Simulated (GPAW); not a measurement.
**CuO in GPAW: the effect of strain uniaxial x**

The system is CuO.

```xyz
6
Lattice="3.9113 0.0000 0.0000 0.0000 4.1609 0.0000 0.0000 0.0000 3.8876" Properties=species:S:1:pos:R:3 pbc="T T T"
Cu    1.9556    0.0000    1.9438
Cu    0.0000    2.0805    1.9438
Cu    0.0000    0.0000    0.0000
O     0.0000    0.0000    1.9438
O     1.9556    0.0000    0.0000
O     0.0000    2.0805    0.0000
```

The cell comes from a database or a generator and needn't be the stable form of this composition.

Alike in all runs:

| Property | Result |
| --- | --- |
| Program | GPAW 26.7.0 |
| Task | single point |
| Functional | PBE |
| Potentials or basis | GPAW PAW data sets (gpaw-data 1.2.1) |
| Cutoff | 800 eV |
| Basis | pw |
| k mesh | 4 × 4 × 5 |
| Occupations | fermi-dirac, width 0.05 eV |
| Spin | no spin polarisation |
| Maxiter | 150 |

```tsv
strain uniaxial x	pressure (GPa)
-0.06	13.2
-0.04	9.4
-0.02	6.2
-0.01	4.8
0	3.5
0.01	2.3
0.02	?
0.04	-0.6
0.06	-2.2
```

Q: What does the run with strain uniaxial x 0.02 give?

A: Pressure 1.3 GPa.

Worked out: A parabola through the other rows of the pressure, of slope -105 GPa per unit of strain uniaxial x there, gives 1.2 GPa, against the run's 1.3.

Caveats: all runs use coarse meshes; with this Cu data set, volumes or pressures lay over 1.5 % or 2 GPa off other programs in two to four cells of ten; the density grid can change from cell to cell, which puts small steps into energies and stress; an odd number of electrons without spin polarisation forces a metal; a magnetic or distorted state may lie lower; the run has no spin polarisation.

Cost: 9 timed runs behind this (PBE single point; inputs of 6 atoms) took 80 s to 2.7 min of wall time each (median 2.3 min), on one thread of Arm Neoverse V1. The hosts were shared with other jobs.
